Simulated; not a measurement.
**K₃YV₂O₈ — electric field gradients**

The cell is a refined structure from the COD, ions relaxed with PBE at fixed cell.

```
K Y V O
1.0
     5.88890    0.00000    0.00000
    -2.94445    5.09994    0.00000
     0.00000    0.00000    7.62950
K Y V O
3 1 2 8
Direct
  0.66667 0.33333 0.31274
  0.33333 0.66667 0.68726
  0.00000 0.00000 0.00000
  0.00000 0.00000 0.50000
  0.66667 0.33333 0.76082
  0.33333 0.66667 0.23918
  0.66667 0.33333 0.97795
  0.33333 0.66667 0.02205
  0.34745 0.17372 0.67973
  0.82628 0.17372 0.67973
  0.82628 0.65255 0.67973
  0.17372 0.34745 0.32027
  0.17372 0.82628 0.32027
  0.65255 0.82628 0.32027
```

Atoms are numbered from 1 in the order listed; like atoms form one site, named after its first atom.

The numbers come from a DFT calculation (r2SCAN, plane waves and PAW (field gradients read without the response of the frozen cores, which leaves them typically 4 to 6 % off), scalar-relativistic, 500 eV cutoff, Γ-centred 5×5×3 k-points, Fermi–Dirac smearing 0.02 eV).

C_Q = eQV_zz/h, which is 24.18 MHz for Q = 1 b and V_zz = 10²¹ V/m²; η = (V_xx − V_yy)/V_zz. ν_Q = 3|C_Q|/[2I(2I − 1)].

⁴¹K: I = 3/2, Q = 73.40 mb; ⁵¹V: I = 7/2, Q = -52.00 mb; 17O: I = 5/2, Q = -25.58 mb. Q values from Pyykkö, Mol. Phys. 116, 1328 (2018).

(1) Which values are expected at the nuclei?

Results:

(1) 

```tsv
site	atoms (order as listed)	first shell	C_Q (MHz)	η	ν_Q (MHz)
K1	1, 2	1 O at 2.55 Å; also 9 O at 2.95–3.24 Å	-0.828	0.00	0.414
K3	3	12 O at 3.02–3.40 Å	-2.50	0.00	1.25
V	5, 6	4 O at 1.66–1.74 Å	3.54	0.00	0.253
O7	7, 8	1 V at 1.66 Å; also 1 K at 2.55 Å	-0.318	0.00	0.048
O9	9, 10, 11, 12, 13, 14	1 V at 1.74 Å, 1 Y at 2.24 Å, angle 163°; also 4 K at 2.95–3.24 Å	1.20	0.93	0.180
```

An axis of threefold or higher order runs through K1, K3, V and O7, so V_zz lies along it and η is zero.

Y has no stable isotope with a ground-state quadrupole moment in the table, so these sites are left out.

The largest force is 0.5 eV/Å, so the atoms aren't at the calculated equilibrium and relaxing them would move these values. Without spin–orbit coupling (the program notes it for Y) the gradients can shift by some per cent, and by up to a factor of two, as the program warns.

The run behind this (14 atoms in its input) took 21 s of wall time on one thread of Intel Xeon 6975P-C (Granite Rapids), with a peak memory of 1.1 GiB. Command: `dft run input.yaml --threads 1 --pin off --max-ram 3072MiB --backend cpu --events-out ev --progress --plain --runs-dir out`. The host was shared, and the program was a development build.
